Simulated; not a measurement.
Fe2O3, 10 atoms in the cell. It takes space group C2/c (No. 15, monoclinic). The conventional cell has a = 8.723 Å, b = 5.036 Å, c = 5.428 Å, α = 90.00°, β = 122.38°, γ = 90.00°. Fe (site symmetry 1) is surrounded by 6 O at 1.93 to 2.13 Å. O (site symmetry 1) has 4 Fe at 1.93 to 2.11 Å as nearest neighbours. O (site symmetry 2) is surrounded by 4 Fe at 1.94 to 2.13 Å. 

```yaml
Program: an electronic-structure code
Task: relaxation of cell and atoms
Functional: PBEsol
Dispersion: D3(BJ)-ATM
Potentials_or_basis: built-in PAW
Cutoff: "420 eV (not typed: the program's choice for these potentials)"
k_mesh: 7 × 7 × 6
Occupations: fermi-dirac, width 0.05 eV
Spin: collinear spin, ferromagnetic start
Starting_moments: "[3.0, 3.0, 3.0, 3.0, 0.0, 0.0, 0.0, 0.0, 0.0, 0.0] μB"
```

Potentials or basis: built-in PAW.

The run is started by

```bash
$ dft run input.yaml --threads 4 --pin off --max-ram 11264MiB --backend cpu --events-out ev --progress --plain --runs-dir out
```

Hardware: 4 threads of Arm Neoverse V2 (shared host).

Task: Estimate the wall time of this run.

Result: Wall time 6.6 min on 4 threads of Arm Neoverse V2, on a shared host, peak memory 1.1 GiB. Counts: scf iterations 134, plane waves 1617, k points 88, bands 68, ion steps 15.
